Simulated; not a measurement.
# LaSe: a single-point run

Aim: a sound single-point run of LaSe. The structure is shown as the input types it.

Computed with an electronic-structure code (Kohn-Sham DFT, with the functional, basis and potentials that each input names (as first typed), unless a step's input says otherwise).

## (1) The system as given

The structure is cubic, space group Fm-3m (No. 225). The conventional cell has a = 6.021 Å, b = 6.021 Å, c = 6.021 Å, α = 90.00°, β = 90.00°, γ = 90.00°. La (site symmetry m-3m) is surrounded by 6 Se at 3.01 Å. Se (site symmetry m-3m) has 6 La at 3.01 Å as nearest neighbours.

Coordinates:

```xyz
2
Lattice="0.0000 3.0104 3.0104 3.0104 0.0000 3.0104 3.0104 3.0104 0.0000" Properties=species:S:1:pos:R:3 pbc="T T T"
La    0.0000    0.0000    0.0000
Se    3.0104    3.0104    3.0104
```

## (2) The run

input.yaml

```yaml
crystal:
  lattice:
    - [0.0, 3.01042550069, 3.01042550069]
    - [3.01042550069, 0.0, 3.01042550069]
    - [3.01042550069, 3.01042550069, 0.0]
  atoms:
    - { symbol: La, position: [0.0, 0.0, 0.0] }
    - { symbol: Se, position: [0.5, 0.5, 0.5] }
kpoints:
  mp_grid: { grid: [10, 10, 10] }
scf:
  occupations: { method: fermi_dirac, width: 0.08 }
  max_iter: 75
hamiltonian:
  xc: pbesol
  pseudopotentials: { kind: paw_fr }
  hubbard: { sites: [{ species: La, l: f, u_eff: 40.0 }] }
magnetization:
  noncollinear: true
  spin_orbit: true
output:
  forces: true
  stress: true
  eigenvalues: true
  eigenstates:
    nscf_kmesh: { grid: [12, 12, 12] }
    de_dk: true
    e_range: [-14, 14]
checkpoint:
  write: ck
  write_wavefunctions: false
```

Run with:

```bash
$ dft run input.yaml --threads 1 --pin off --max-ram 3072MiB --backend cpu --events-out ev --progress --plain --runs-dir out
```

**Question.** How will this run end, and is anything wrong with its input?

The program finished normally, with warnings (filled band counts differ across k points). Convergence says nothing about whether the input makes sense.

The suspect setting: hamiltonian.hubbard.sites is [{species: La, l: f, u_eff: 40.0}]. A U of this value distorts the shell's occupations and the levels near the Fermi energy.

To check: delete hamiltonian.hubbard.sites.

Cost: of two timed runs behind this (inputs of 2 atoms), the shorter needed 37 s of wall time and the longer 67 s, on one thread of Intel Xeon Platinum 8488C (Sapphire Rapids). For example: PBEsol band structure with spin-orbit coupling, 37 s. The hosts were shared, and the program was a development build.
